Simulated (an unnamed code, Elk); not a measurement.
LiAg: Fourier components of the all-electron density

```xyz
2
Lattice="3.1227 0.0000 0.0000 0.0000 3.1227 0.0000 0.0000 0.0000 3.1227" Properties=species:S:1:pos:R:3 pbc="T T T"
Li    1.5614    1.5614    1.5614
Ag    0.0000    0.0000    0.0000
```

Atoms are numbered in the order listed.

The cell is the one relaxed in the Materials Project (mp-2426), not relaxed further here; entries there can be hypothetical.

These are results of DFT, PBE, all-electron APW+lo, Dirac cores, scalar-relativistic bands (Elk 11.2.3 with local patches), not measurements.

The runs use a Γ-centred 9×9×9 k mesh, Fermi–Dirac smearing of 0.0544 eV, R·Kmax = 8 on the mean sphere radius, lmax = 10, no spin polarisation; the unnamed code's LAPW agrees with Elk's plain run of this crystal in finding no gap (where the two part, Elk's levels and gaps are left out).

|F| is in electrons for the cell listed above (2 atoms), for atoms at rest (no thermal factor, no anomalous dispersion); h k l refer to that cell's reciprocal vectors, one member of each set of equal d and |F|.

| h k l | count | d (Å) | sin θ/λ (1/Å) | F modulus (e) |
| --- | --- | --- | --- | --- |
| 1 0 0 | 6 | 3.1227 | 0.160 | 38.47 |
| 0 1 -1 | 12 | 2.2081 | 0.226 | ? |
| 1 1 -1 | 8 | 1.8029 | 0.277 | 31.96 |
| 2 0 0 | 6 | 1.5614 | 0.320 | ? |
| 1 0 2 | 24 | 1.3965 | 0.358 | 28.18 |
| 1 1 2 | 24 | 1.2749 | 0.392 | 29.35 |
| 0 2 -2 | 12 | 1.1041 | 0.453 | 26.90 |
| 1 2 -2 | 24 | 1.0409 | 0.480 | 23.79 |
| 0 3 0 | 6 | 1.0409 | 0.480 | 23.79 |
| 3 0 -1 | 24 | 0.9875 | 0.506 | 25.06 |
| 3 1 1 | 24 | 0.9415 | 0.531 | ? |
| 2 -2 2 | 8 | 0.9015 | 0.555 | 23.64 |
| 2 3 0 | 24 | 0.8661 | 0.577 | 21.31 |
| 1 -2 -3 | 48 | 0.8346 | 0.599 | 22.48 |
| 0 4 0 | 6 | 0.7807 | 0.640 | 21.53 |
| 2 -2 -3 | 24 | 0.7574 | 0.660 | 19.69 |
| 4 0 1 | 24 | 0.7574 | 0.660 | 19.69 |
| 4 1 -1 | 36 | 0.7360 | 0.679 | 20.72 |
| 3 3 1 | 24 | 0.7164 | 0.698 | 19.06 |
| 2 4 0 | 24 | 0.6983 | 0.716 | 20.01 |

Fill in the row 2 0 0.

|F| = 32.77 e.

Fill in the row 3 1 1.

|F| = 22.40 e.

Fill in the row 0 1 -1.

|F| = 38.01 e.

What is F(000)?

The number of electrons in the cell, 50.

Wall times with 2 atoms in the input: unnamed code, 6.1 s, on one thread (processor not recorded). The unnamed code was a development build.
